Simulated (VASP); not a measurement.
# Sc (P-1) in VASP: further runs, part 6 of 7

VASP 6.6.1. Earlier steps stand in the parts before.

**83. Equation of state, PBEsol, 25.08 Å³/atom**

Contents of INCAR:

```
PREC = Accurate
ENCUT = 350
EDIFF = 1E-6
ISMEAR = 1
SIGMA = 0.2
LREAL = F
LASPH = T
NELM = 100
ALGO = Normal
ISIF = 2
LWAVE = F
LCHARG = F
GGA = PS
ADDGRID = F
```

Contents of KPOINTS:

```
Automatic mesh
0
Gamma
  10 10 10
```

Contents of POSCAR:

```
Sc
1.0
    3.2336663350      0.0000000000      0.0000000000
    1.5169811594      2.8723022436      0.0000000000
    1.5643311917      0.9356201402      2.7006600029
Sc
1
Direct
    0.0000000000      0.0000000000      0.0000000000
```

The run is started by

```bash
cat potpaw_PBE.64/Sc_sv/POTCAR > POTCAR
mpirun -np 1 vasp_std > vasp.out
```

Wall time 22 s (1 thread of Intel Xeon 6975P-C (Granite Rapids), shared host); peak memory 0.18 GiB.

The run converged, but some of its settings lie outside the range that counts as converged, so its numbers aren't taken as properties of the crystal.

Results:

| Property | Result |
| --- | --- |
| Free energy | -6.5388 eV |
| Pressure | -3.2 GPa |
| Band gap on the k mesh | none (metal or under the smearing width) |

Caveat: the PAW data sets were made with another functional, which shifts forces and pressure a little.

**84. Equation of state, PBEsol, 23.62 Å³/atom**

Edit INCAR of step 83 so:

```diff
@@ -1,3 +1,3 @@
 PREC = Accurate
-ENCUT = 350
+ENCUT = 400
 EDIFF = 1E-6
```

KPOINTS is that of step 83.

Contents of POSCAR:

```
Sc
1.0
    3.1696164235      0.0000000000      0.0000000000
    1.4869339934      2.8154099469      0.0000000000
    1.5333461536      0.9170881146      2.6471674603
Sc
1
Direct
    0.0000000000      0.0000000000      0.0000000000
```

Potentials or basis: VASP PAW PBE potentials, release 64 (Sc_sv).

The run is started by

```bash
cat potpaw_PBE.64/Sc_sv/POTCAR > POTCAR
mpirun -np 1 vasp_std > vasp.out
```

Wall time 26 s (1 thread of Intel Xeon 6975P-C (Granite Rapids), shared host); peak memory 0.19 GiB.

The run converged, but some of its settings lie outside the range that counts as converged, so its numbers aren't taken as properties of the crystal.

Results:

| Quantity | Value |
| --- | --- |
| Free energy | -6.5523 eV |
| Pressure | -0.1 GPa |
| Band gap on the k mesh | none (metal or under the smearing width) |

Caveat: the PAW data sets were made with another functional, which shifts forces and pressure a little.

**85. Equation of state, PBEsol, 25.08 Å³/atom**

INCAR is that of step 84.

KPOINTS is that of step 84.

Contents of POSCAR:

```
Sc
1.0
    3.2336663350      0.0000000000      0.0000000000
    1.5169811594      2.8723022436      0.0000000000
    1.5643311917      0.9356201402      2.7006600029
Sc
1
Direct
    0.0000000000      0.0000000000      0.0000000000
```

The run is started by

```bash
cat potpaw_PBE.64/Sc_sv/POTCAR > POTCAR
mpirun -np 1 vasp_std > vasp.out
```

Wall time 24 s (1 thread of Intel Xeon 6975P-C (Granite Rapids), shared host); peak memory 0.2 GiB.

The run converged, but some of its settings lie outside the range that counts as converged, so its numbers aren't taken as properties of the crystal.

Results:

- Free energy: -6.5387 eV
- Pressure: -3.0 GPa
- Band gap on the k mesh: none (metal or under the smearing width)

Caveat: the PAW data sets were made with another functional, which shifts forces and pressure a little.

**86. Equation of state, PBEsol, 23.62 Å³/atom**

Edit INCAR of step 85 so:

```diff
@@ -4,3 +4,3 @@
 ISMEAR = 1
-SIGMA = 0.2
+SIGMA = 0.4
 LREAL = F
```

KPOINTS is that of step 85.

Contents of POSCAR:

```
Sc
1.0
    3.1696164235      0.0000000000      0.0000000000
    1.4869339934      2.8154099469      0.0000000000
    1.5333461536      0.9170881146      2.6471674603
Sc
1
Direct
    0.0000000000      0.0000000000      0.0000000000
```

The run is started by

```bash
cat potpaw_PBE.64/Sc_sv/POTCAR > POTCAR
mpirun -np 1 vasp_std > vasp.out
```

It took 24 s on 1 thread of Intel Xeon 6975P-C (Granite Rapids), shared host; peak memory 0.2 GiB.

The run converged, but some of its settings lie outside the range that counts as converged, so its numbers aren't taken as properties of the crystal.

What came out:

| Item | Value |
| --- | --- |
| Free energy | -6.5552 eV |
| Pressure | 0.0 GPa |
| Band gap on the k mesh | none (metal or under the smearing width) |

Caveat: the PAW data sets were made with another functional, which shifts forces and pressure a little.

**87. Equation of state, PBEsol, 25.08 Å³/atom**

INCAR is that of step 86.

KPOINTS is that of step 86.

Contents of POSCAR:

```
Sc
1.0
    3.2336663350      0.0000000000      0.0000000000
    1.5169811594      2.8723022436      0.0000000000
    1.5643311917      0.9356201402      2.7006600029
Sc
1
Direct
    0.0000000000      0.0000000000      0.0000000000
```

Potentials or basis: VASP PAW PBE potentials, release 64 (Sc_sv).

The run is started by

```bash
cat potpaw_PBE.64/Sc_sv/POTCAR > POTCAR
mpirun -np 1 vasp_std > vasp.out
```

It took 24 s on 1 thread of Intel Xeon 6975P-C (Granite Rapids), shared host; peak memory 0.2 GiB.

These settings aren't checked as converged: the numbers below hold their error.

What came out:

```
Free energy            : -6.5422 eV
Pressure               : -3.0 GPa
Band gap on the k mesh : none (metal or under the smearing width)
```

Caveat: the PAW data sets were made with another functional, which shifts forces and pressure a little.

**88. Equation of state, PBEsol, 23.62 Å³/atom**

Edit INCAR of step 87 so:

```diff
@@ -4,3 +4,3 @@
 ISMEAR = 1
-SIGMA = 0.4
+SIGMA = 0.1
 LREAL = F
```

KPOINTS is that of step 87.

Contents of POSCAR:

```
Sc
1.0
    3.1696164235      0.0000000000      0.0000000000
    1.4869339934      2.8154099469      0.0000000000
    1.5333461536      0.9170881146      2.6471674603
Sc
1
Direct
    0.0000000000      0.0000000000      0.0000000000
```

The run is started by

```bash
cat potpaw_PBE.64/Sc_sv/POTCAR > POTCAR
mpirun -np 1 vasp_std > vasp.out
```

Run time: 25 s. Hardware: 1 thread of Intel Xeon 6975P-C (Granite Rapids), shared host; peak memory 0.2 GiB.

These settings aren't checked as converged: the numbers below hold their error.

Results:

| Property | Result |
| --- | --- |
| Free energy | -6.5509 eV |
| Pressure | -0.2 GPa |
| Band gap on the k mesh | none (metal or under the smearing width) |

Caveat: the PAW data sets were made with another functional, which shifts forces and pressure a little.

**89. Equation of state, PBEsol, 25.08 Å³/atom**

INCAR is that of step 88.

KPOINTS is that of step 88.

Contents of POSCAR:

```
Sc
1.0
    3.2336663350      0.0000000000      0.0000000000
    1.5169811594      2.8723022436      0.0000000000
    1.5643311917      0.9356201402      2.7006600029
Sc
1
Direct
    0.0000000000      0.0000000000      0.0000000000
```

The run is started by

```bash
cat potpaw_PBE.64/Sc_sv/POTCAR > POTCAR
mpirun -np 1 vasp_std > vasp.out
```

It took 25 s on 1 thread of Intel Xeon 6975P-C (Granite Rapids), shared host; peak memory 0.2 GiB.

These settings aren't checked as converged: the numbers below hold their error.

What came out:

```yaml
Free_energy: -6.5370 eV
Pressure: -3.0 GPa
Band_gap_on_the_k_mesh: none (metal or under the smearing width)
```

Caveat: the PAW data sets were made with another functional, which shifts forces and pressure a little.

**90. Equation of state, PBEsol, 23.62 Å³/atom**

Edit INCAR of step 89 so:

```diff
@@ -4,3 +4,3 @@
 ISMEAR = 1
-SIGMA = 0.1
+SIGMA = 0.05
 LREAL = F
```

KPOINTS is that of step 89.

Contents of POSCAR:

```
Sc
1.0
    3.1696164235      0.0000000000      0.0000000000
    1.4869339934      2.8154099469      0.0000000000
    1.5333461536      0.9170881146      2.6471674603
Sc
1
Direct
    0.0000000000      0.0000000000      0.0000000000
```

Potentials or basis: VASP PAW PBE potentials, release 64 (Sc_sv).

The run is started by

```bash
cat potpaw_PBE.64/Sc_sv/POTCAR > POTCAR
mpirun -np 1 vasp_std > vasp.out
```

It took 24 s on 1 thread of Intel Xeon 6975P-C (Granite Rapids), shared host; peak memory 0.2 GiB.

These settings aren't checked as converged: the numbers below hold their error.

What came out:

- Free energy: -6.5504 eV
- Pressure: -0.2 GPa
- Band gap on the k mesh: none (metal or under the smearing width)

Caveat: the PAW data sets were made with another functional, which shifts forces and pressure a little.

**91. Equation of state, PBEsol, 25.08 Å³/atom**

INCAR is that of step 90.

KPOINTS is that of step 90.

Contents of POSCAR:

```
Sc
1.0
    3.2336663350      0.0000000000      0.0000000000
    1.5169811594      2.8723022436      0.0000000000
    1.5643311917      0.9356201402      2.7006600029
Sc
1
Direct
    0.0000000000      0.0000000000      0.0000000000
```

The run is started by

```bash
cat potpaw_PBE.64/Sc_sv/POTCAR > POTCAR
mpirun -np 1 vasp_std > vasp.out
```

Wall time 24 s (1 thread of Intel Xeon 6975P-C (Granite Rapids), shared host); peak memory 0.2 GiB.

These settings aren't checked as converged: the numbers below hold their error.

What came out:

* Free energy: -6.5364 eV
* Pressure: -3.0 GPa
* Band gap on the k mesh: none (metal or under the smearing width)

Caveat: the PAW data sets were made with another functional, which shifts forces and pressure a little.

**92. Equation of state, PBEsol, 23.62 Å³/atom**

Edit INCAR of step 91 so:

```diff
@@ -4,3 +4,3 @@
 ISMEAR = 1
-SIGMA = 0.05
+SIGMA = 0.02
 LREAL = F
```

KPOINTS is that of step 91.

Contents of POSCAR:

```
Sc
1.0
    3.1696164235      0.0000000000      0.0000000000
    1.4869339934      2.8154099469      0.0000000000
    1.5333461536      0.9170881146      2.6471674603
Sc
1
Direct
    0.0000000000      0.0000000000      0.0000000000
```

The run is started by

```bash
cat potpaw_PBE.64/Sc_sv/POTCAR > POTCAR
mpirun -np 1 vasp_std > vasp.out
```

It took 26 s on 1 thread of Intel Xeon 6975P-C (Granite Rapids), shared host; peak memory 0.2 GiB.

These settings aren't checked as converged: the numbers below hold their error.

What came out:

| Quantity | Value |
| --- | --- |
| Free energy | -6.5504 eV |
| Pressure | -0.2 GPa |
| Band gap on the k mesh | none (metal or under the smearing width) |

Caveat: the PAW data sets were made with another functional, which shifts forces and pressure a little.

**93. Equation of state, PBEsol, 25.08 Å³/atom**

INCAR is that of step 92.

KPOINTS is that of step 92.

Contents of POSCAR:

```
Sc
1.0
    3.2336663350      0.0000000000      0.0000000000
    1.5169811594      2.8723022436      0.0000000000
    1.5643311917      0.9356201402      2.7006600029
Sc
1
Direct
    0.0000000000      0.0000000000      0.0000000000
```

Potentials or basis: VASP PAW PBE potentials, release 64 (Sc_sv).

The run is started by

```bash
cat potpaw_PBE.64/Sc_sv/POTCAR > POTCAR
mpirun -np 1 vasp_std > vasp.out
```

Wall time 24 s (1 thread of Intel Xeon 6975P-C (Granite Rapids), shared host); peak memory 0.2 GiB.

The run converged, but some of its settings lie outside the range that counts as converged, so its numbers aren't taken as properties of the crystal.

What came out:

| Property | Result |
| --- | --- |
| Free energy | -6.5362 eV |
| Pressure | -3.1 GPa |
| Band gap on the k mesh | none (metal or under the smearing width) |

Caveat: the PAW data sets were made with another functional, which shifts forces and pressure a little.

**94. Equation of state, PBEsol, 23.62 Å³/atom**

Edit INCAR of step 93 so:

```diff
@@ -3,4 +3,4 @@
 EDIFF = 1E-6
-ISMEAR = 1
-SIGMA = 0.02
+ISMEAR = -5
+SIGMA = 0.2
 LREAL = F
```

KPOINTS is that of step 93.

Contents of POSCAR:

```
Sc
1.0
    3.1696164235      0.0000000000      0.0000000000
    1.4869339934      2.8154099469      0.0000000000
    1.5333461536      0.9170881146      2.6471674603
Sc
1
Direct
    0.0000000000      0.0000000000      0.0000000000
```

The run is started by

```bash
cat potpaw_PBE.64/Sc_sv/POTCAR > POTCAR
mpirun -np 1 vasp_std > vasp.out
```

It took 25 s on 1 thread of Intel Xeon 6975P-C (Granite Rapids), shared host; peak memory 0.2 GiB.

These settings aren't checked as converged: the numbers below hold their error.

Results:

```
Free energy            : -6.5522 eV
Pressure               : -0.1 GPa
Band gap on the k mesh : none (metal or under the smearing width)
```

Caveat: the PAW data sets were made with another functional, which shifts forces and pressure a little; tetrahedron occupations give inexact forces and stress in metals.

**95. Equation of state, PBEsol, 25.08 Å³/atom**

INCAR is that of step 94.

KPOINTS is that of step 94.

Contents of POSCAR:

```
Sc
1.0
    3.2336663350      0.0000000000      0.0000000000
    1.5169811594      2.8723022436      0.0000000000
    1.5643311917      0.9356201402      2.7006600029
Sc
1
Direct
    0.0000000000      0.0000000000      0.0000000000
```

The run is started by

```bash
cat potpaw_PBE.64/Sc_sv/POTCAR > POTCAR
mpirun -np 1 vasp_std > vasp.out
```

Wall time 24 s (1 thread of Intel Xeon 6975P-C (Granite Rapids), shared host); peak memory 0.21 GiB.

These settings aren't checked as converged: the numbers below hold their error.

Results:

```yaml
Free_energy: -6.5384 eV
Pressure: -3.1 GPa
Band_gap_on_the_k_mesh: none (metal or under the smearing width)
```

Caveat: the PAW data sets were made with another functional, which shifts forces and pressure a little; tetrahedron occupations give inexact forces and stress in metals.

**96. Equation of state, PBEsol, 23.62 Å³/atom**

Edit INCAR of step 95 so:

```diff
@@ -3,3 +3,3 @@
 EDIFF = 1E-6
-ISMEAR = -5
+ISMEAR = 0
 SIGMA = 0.2
```

KPOINTS is that of step 95.

Contents of POSCAR:

```
Sc
1.0
    3.1696164235      0.0000000000      0.0000000000
    1.4869339934      2.8154099469      0.0000000000
    1.5333461536      0.9170881146      2.6471674603
Sc
1
Direct
    0.0000000000      0.0000000000      0.0000000000
```

Potentials or basis: VASP PAW PBE potentials, release 64 (Sc_sv).

The run is started by

```bash
cat potpaw_PBE.64/Sc_sv/POTCAR > POTCAR
mpirun -np 1 vasp_std > vasp.out
```

It took 24 s on 1 thread of Intel Xeon 6975P-C (Granite Rapids), shared host; peak memory 0.2 GiB.

The run converged, but some of its settings lie outside the range that counts as converged, so its numbers aren't taken as properties of the crystal.

Results:

```
Free energy            : -6.5715 eV
Pressure               : 0.1 GPa
Band gap on the k mesh : none (metal or under the smearing width)
```

Caveat: the PAW data sets were made with another functional, which shifts forces and pressure a little.

**97. Equation of state, PBEsol, 25.08 Å³/atom**

INCAR is that of step 96.

KPOINTS is that of step 96.

Contents of POSCAR:

```
Sc
1.0
    3.2336663350      0.0000000000      0.0000000000
    1.5169811594      2.8723022436      0.0000000000
    1.5643311917      0.9356201402      2.7006600029
Sc
1
Direct
    0.0000000000      0.0000000000      0.0000000000
```

The run is started by

```bash
cat potpaw_PBE.64/Sc_sv/POTCAR > POTCAR
mpirun -np 1 vasp_std > vasp.out
```

It took 24 s on 1 thread of Intel Xeon 6975P-C (Granite Rapids), shared host; peak memory 0.2 GiB.

These settings aren't checked as converged: the numbers below hold their error.

What came out:

| Property | Result |
| --- | --- |
| Free energy | -6.5593 eV |
| Pressure | -2.9 GPa |
| Band gap on the k mesh | none (metal or under the smearing width) |

Caveat: the PAW data sets were made with another functional, which shifts forces and pressure a little.

**98. Equation of state, PBEsol, 23.62 Å³/atom**

Edit INCAR of step 97 so:

```diff
@@ -3,3 +3,3 @@
 EDIFF = 1E-6
-ISMEAR = 0
+ISMEAR = -1
 SIGMA = 0.2
```

KPOINTS is that of step 97.

Contents of POSCAR:

```
Sc
1.0
    3.1696164235      0.0000000000      0.0000000000
    1.4869339934      2.8154099469      0.0000000000
    1.5333461536      0.9170881146      2.6471674603
Sc
1
Direct
    0.0000000000      0.0000000000      0.0000000000
```

The run is started by

```bash
cat potpaw_PBE.64/Sc_sv/POTCAR > POTCAR
mpirun -np 1 vasp_std > vasp.out
```

Run time: 23 s. Hardware: 1 thread of Intel Xeon 6975P-C (Granite Rapids), shared host; peak memory 0.19 GiB.

The run converged, but some of its settings lie outside the range that counts as converged, so its numbers aren't taken as properties of the crystal.

What came out:

| Property | Result |
| --- | --- |
| Free energy | -6.6706 eV |
| Pressure | 0.8 GPa |
| Band gap on the k mesh | none (metal or under the smearing width) |

Caveat: the PAW data sets were made with another functional, which shifts forces and pressure a little.

**99. Equation of state, PBEsol, 25.08 Å³/atom**

INCAR is that of step 98.

KPOINTS is that of step 98.

Contents of POSCAR:

```
Sc
1.0
    3.2336663350      0.0000000000      0.0000000000
    1.5169811594      2.8723022436      0.0000000000
    1.5643311917      0.9356201402      2.7006600029
Sc
1
Direct
    0.0000000000      0.0000000000      0.0000000000
```

Potentials or basis: VASP PAW PBE potentials, release 64 (Sc_sv).

The run is started by

```bash
cat potpaw_PBE.64/Sc_sv/POTCAR > POTCAR
mpirun -np 1 vasp_std > vasp.out
```

Run time: 24 s. Hardware: 1 thread of Intel Xeon 6975P-C (Granite Rapids), shared host; peak memory 0.2 GiB.

The run converged, but some of its settings lie outside the range that counts as converged, so its numbers aren't taken as properties of the crystal.

What came out:

```yaml
Free_energy: -6.6647 eV
Pressure: -2.2 GPa
Band_gap_on_the_k_mesh: none (metal or under the smearing width)
```

Caveat: the PAW data sets were made with another functional, which shifts forces and pressure a little.

**100. Equation of state, PBEsol, 23.62 Å³/atom**

Edit INCAR of step 99 so:

```diff
@@ -1,5 +1,5 @@
 PREC = Accurate
-ENCUT = 400
+ENCUT = 500
 EDIFF = 1E-6
-ISMEAR = -1
+ISMEAR = 1
 SIGMA = 0.2
```

Contents of KPOINTS:

```
Automatic mesh
0
Gamma
  9 9 9
```

Contents of POSCAR:

```
Sc
1.0
    3.1696164235      0.0000000000      0.0000000000
    1.4869339934      2.8154099469      0.0000000000
    1.5333461536      0.9170881146      2.6471674603
Sc
1
Direct
    0.0000000000      0.0000000000      0.0000000000
```

The run is started by

```bash
cat potpaw_PBE.64/Sc_sv/POTCAR > POTCAR
mpirun -np 1 vasp_std > vasp.out
```

Wall time 20 s (1 thread of Intel Xeon 6975P-C (Granite Rapids), shared host); peak memory 0.2 GiB.

These settings aren't checked as converged: the numbers below hold their error.

Results:

```yaml
Free_energy: -6.5573 eV
Pressure: -0.1 GPa
Band_gap_on_the_k_mesh: none (metal or under the smearing width)
```

Caveat: the PAW data sets were made with another functional, which shifts forces and pressure a little.

**101. Equation of state, PBEsol, 25.08 Å³/atom**

INCAR is that of step 100.

KPOINTS is that of step 100.

Contents of POSCAR:

```
Sc
1.0
    3.2336663350      0.0000000000      0.0000000000
    1.5169811594      2.8723022436      0.0000000000
    1.5643311917      0.9356201402      2.7006600029
Sc
1
Direct
    0.0000000000      0.0000000000      0.0000000000
```

The run is started by

```bash
cat potpaw_PBE.64/Sc_sv/POTCAR > POTCAR
mpirun -np 1 vasp_std > vasp.out
```

Run time: 21 s. Hardware: 1 thread of Intel Xeon 6975P-C (Granite Rapids), shared host; peak memory 0.2 GiB.

These settings aren't checked as converged: the numbers below hold their error.

What came out:

- Free energy: -6.5432 eV
- Pressure: -3.1 GPa
- Band gap on the k mesh: none (metal or under the smearing width)

Caveat: the PAW data sets were made with another functional, which shifts forces and pressure a little.

(Part 6 of 7 ends here.)
